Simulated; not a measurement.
Two runs on CsICl₂

The geometry is COD entry 2106471, unchecked; take it as a test cell. The listed cell was then made from it by scaling, straining or moving an atom.

First run: DFT, PBE, all-electron LAPW, scalar-relativistic.

Command: `dft run input.yaml --threads 1 --pin off --max-ram 3072MiB --backend cpu --events-out ev --progress --plain --runs-dir out` The run took about 43 s on 1 thread of a shared machine.

```yaml
crystal:
  lattice:
    - [3.0984595915, 1.7888964792, 3.987563849]
    - [-3.0984595915, 1.7888964792, 3.987563849]
    - [0.0, -3.5777929585, 3.987563849]
  atoms:
    - { symbol: Cs, position: [0.0, 0.0, 0.0] }
    - { symbol: I, position: [0.5, 0.5, 0.5] }
    - { symbol: Cl, position: [0.2913, 0.2913, 0.2913] }
    - { symbol: Cl, position: [0.7087, 0.7087, 0.7087] }
kpoints:
  mp_grid: { grid: [5, 5, 5] }
scf:
  occupations: { method: fermi_dirac, width: 0.02 }
hamiltonian:
  xc: pbe
  pseudopotentials: { kind: all_electron, lapw: { basis_error: 0.001 } }
output:
  forces: true
  stress: true
relax:
  f_tol: 0.005
  max_steps: 80
  cell: {}
```

Result: converged; relaxed volume 39.131 Å³/atom; 34 SCF iterations in all.

No spin–orbit coupling, which matters for the heavy atoms here.

The input is then changed:

```diff
@@ -9,11 +9,13 @@
     - { symbol: Cl, position: [0.2913, 0.2913, 0.2913] }
     - { symbol: Cl, position: [0.7087, 0.7087, 0.7087] }
+  symmetry: { detect: false }
 kpoints:
   mp_grid: { grid: [5, 5, 5] }
 scf:
-  occupations: { method: fermi_dirac, width: 0.02 }
+  occupations: { method: gaussian, width: 0.01 }
 hamiltonian:
   xc: pbe
   pseudopotentials: { kind: all_electron, lapw: { basis_error: 0.001 } }
+  dispersion: d4
 output:
   forces: true
```

(1) Predict the outcome of the changed run.

Results:

(1) It converged; relaxed volume 35.927 Å³/atom; 27 SCF iterations in all.
